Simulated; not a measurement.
The system is NaCrO2.

```
Cr Na O
1.0
     1.49540    0.86337    5.25411
    -1.49540    0.86337    5.25411
     0.00000   -1.72674    5.25411
Cr Na O
1 1 2
Direct
  0.00000 0.00000 0.00000
  0.50000 0.50000 0.50000
  0.73280 0.73280 0.73280
  0.26720 0.26720 0.26720
```

The cell is a database's computed one.

Below is the output of the program for this cell. Logs are shortened: lines on timing, memory, paths and dates and some standing lists are left out, and cuts for length are marked.

```text
Warning: RAYON_NUM_THREADS=2 ignored (pool sized by the plan → 2); use --threads N
basis.fft_grid_basis auto: the FFT boxes are laid along the combinations [[1, 0, -1], [0, 1, -1], [0, 0, 1]] of the cell's own vectors, 2.991, 2.991 and 5.531 Å long. The dense box has 20×20×40 points. Along the cell's own vectors, as sized, it would have 40×40×40, 4.00 times as many. Of the 12 symmetry operations that the crystal satisfies within crystal.symmetry.tolerance (time reversal apart; of a slab, those that keep its plane) the dense box along the cell's own vectors carries 12, and the one as laid loses 8 of those. basis.fft_grid_basis: typed keeps the cell's own vectors: state it where this run's energies or levels are differenced outside the engine with another run's, or held beside a run that keeps those vectors.
Engine: dft, x86_64-unknown-linux-gnu
Pseudopotentials: kind: paw
Pseudopotential: Cr, paw, valence charge 14, recommended cutoff 420 eV (normal), Cr.paw
Pseudopotential: Na, paw, valence charge 9, recommended cutoff 420 eV (normal), Na.paw
Pseudopotential: O, paw, valence charge 6, recommended cutoff 420 eV (normal), O.paw
Functional definition: PBE
  parameter kappa = 0.804
  parameter beta = 0.06672455060314922
  exchange = pbe_x(kappa = kappa, mu = beta*pi^2/3)
  correlation = pbe_c(beta = beta)
Crystal: 4 atoms, lattice volume = 40.701 Å³
Basis set: ecut = 420 eV, 791 PW (Γ), FFT grids on a1−a3, a2−a3, a3, exchange–correlation on 40×40×80 points (8 copies of the dense FFT grid, shifted against one another)
Bands: 23, of which v1, the nominal top of the filled ones, is band 18 counted from 1 (17 counted from 0)
Symmetry: 12 space group operations
Space group: R-3m (ITA 166), of the structure as read, at distance tolerance 3.4e-5 Å
Magnetic group: BNS 166.97 (UNI 1327), of the structure as read, at distance tolerance 3.4e-5 Å
k-points: 116 of 1000
Non-local potential: Cr, projectors of the file, l = 0: 3, l = 1: 2, l = 2: 3, l = 3: 1
Non-local potential: Na, projectors of the file, l = 0: 3, l = 1: 2, l = 2: 1
Non-local potential: O, projectors of the file, l = 0: 2, l = 1: 2, l = 2: 1
PAW form: soft (Blöchl's): semilocal exchange-correlation on the pseudo side does not see the compensation charge
PAW one-centre angular grid: Cr, 590 points (default); XC on 64 Gauss nodes
PAW one-centre angular grid: Na, 110 points (default); XC on 64 Gauss nodes
PAW one-centre angular grid: O, 110 points (default); XC on 64 Gauss nodes
Initial density: superposition of atomic densities (chi_scale 0.1, normalization cell, long waves kept (reshape's long-wave potential 0.10 eV rms))
Starting moments: Σ|m| = 3 μB on 1 of 4 sites
[... 18 lines left out ...]
Absolute magnetization: 3.0430 μB (∫|ρ↑−ρ↓|, with the PAW one-centre terms)
Spin contamination: 0.0179 ħ² per cell (⟨S²⟩ above its minimum at these occupations)
Per-site moments (μB) at R_I (Å): [(2.4260507950680483, 0.832022754368431), (0.00017598475854601407, 0.9667414355735523), (0.0254509685662008, 0.832022754368431), (0.025450968566200972, 0.832022754368431)]
Free energy (F): -6001.644199 eV
Harris-Foulkes:  -6001.644199 eV  (|F-HF|=5.82e-11)
Internal energy: -6001.644199 eV  (E = F + TS)
E sigma→0 (E₀):  -6001.644199 eV
Fermi energy:    11.342923 eV
--- Per-component energies (eV) ---
  E_band       = -398.565936
  E_kinetic    = 814.406092
  E_local      = -3313.452684  (includes V_loc(G=0)·N_el)
  E_nonlocal   = 292.777085
  E_hartree    = 1287.816096
  E_xc         = -326.865766
  E_vxc        = -417.382614  (∫ρ·V_xc dr)
  E_paw        = -1775.341491  (= ΣΔE_a)
  E_vpaw       = -350.550534  (= ΣTr[D̂ρ^β])
  E_aug_tail   = 0.005167  (compensation charges beyond the density's cutoff)
  E_ewald      = -2980.988699
  E_smearing   = -0.000000  (= −TS)
  E_closure    = 0.000000  (closes the sum)
  Σ components = -6001.644199   (vs F -6001.644199, Δ=0.00e0)
--- Forces (eV/Å), atoms counted from 1 ---
  atom   1  Cr     0.00000000    -0.00000000     0.00000000
  atom   2  Na    -0.00000000     0.00000000    -0.00000000
  atom   3  O     -0.00000000    -0.00000000    -0.03996413
  atom   4  O      0.00000000     0.00000000     0.03996413
  max |Σ_I F_I| component: 4.63e-18 eV/Å
--- Stress (GPa, compression-positive) ---
        4.454417       0.000000       0.000000
        0.000000       4.454417      -0.000000
        0.000000      -0.000000       3.944021
  P = ⅓ Tr σ = 4.2843 GPa (42.843 kbar)
--- Band table (eV; the first three rows and the last of 232) ---
  k-point 0 ↑: bands = ["-62.2098", "-40.7325", "-33.5726", "-33.4872", "-33.4872", "-12.7249", "-12.5707", "-12.5707", "-8.9273", "-7.3907", "3.8967", "5.4406", "5.4406", "7.9579", "8.2498", "8.2498", "9.4851", "9.4851", "10.4542", "13.3573", "13.3573", "13.8718", "17.7451"]
  k-point 1 ↑: bands = ["-62.2081", "-40.7301", "-33.5696", "-33.5035", "-33.4908", "-12.7146", "-12.5996", "-12.5758", "-8.8188", "-7.4131", "4.0573", "5.2911", "5.5109", "7.5899", "7.9564", "8.0583", "9.6440", "9.7402", "10.4905", "13.0925", "13.3213", "14.3475", "18.1991"]
  k-point 2 ↑: bands = ["-62.2034", "-40.7238", "-33.5621", "-33.5458", "-33.5003", "-12.6888", "-12.6712", "-12.5892", "-8.5323", "-7.4669", "4.4642", "5.0393", "5.6844", "6.4076", "7.4831", "8.1041", "9.7358", "10.0943", "10.5627", "12.6670", "13.2650", "15.4696", "19.0305"]
  k-point 115 ↓: bands = ["-59.2375", "-40.7333", "-30.6086", "-30.5960", "-30.5960", "-12.7519", "-12.5713", "-12.5713", "-8.5800", "-7.5732", "5.2193", "6.0090", "6.0090", "6.7516", "8.2140", "8.2140", "12.6051", "12.6051", "13.3309", "14.7163", "14.7163", "15.9461", "17.2848"]
```

**Question.** Write the input and the command behind it.

**Answer.** Single point with PBE, collinear spin, ferromagnetic start. The files as run (others can give the same):

input.yaml
```yaml
crystal:
  lattice:
    - [1.4954021916, 0.8633708579, 5.2541103959]
    - [-1.4954021916, 0.8633708579, 5.2541103959]
    - [0.0, -1.7267417157, 5.2541103959]
  atoms:
    - { symbol: Cr, position: [0.0, 0.0, 0.0], spin: 3.0 }
    - { symbol: Na, position: [0.5, 0.5, 0.5] }
    - { symbol: O, position: [0.73280372, 0.73280372, 0.73280372] }
    - { symbol: O, position: [0.26719628, 0.26719628, 0.26719628] }
hamiltonian:
  xc: pbe
  pseudopotentials: { kind: paw }
magnetization:
  spin_polarized: true
kpoints:
  mp_grid: { grid: [10, 10, 10] }
scf:
  occupations: { method: gaussian, width: 0.019 }
output:
  forces: true
  stress: true
  eigenvalues: true
```

Potentials or basis: built-in PAW.
Run with:
```bash
$ dft run input.yaml --threads 2 --pin off --max-ram 5632MiB --backend cpu --events-out ev --progress --plain --runs-dir out
```

Caveat: the pressure holds a Pulay correction of +0.6 GPa for the finite cutoff; a cell with one magnetic atom can't hold antiferromagnetic order, which such compounds often take.

A run of the PBE single point behind this (4 atoms in its input) took 7.2 s of wall time on 2 threads of Arm Neoverse V1, with a peak memory of 0.43 GiB. The host was shared, so the time is rough. The program was a development build.
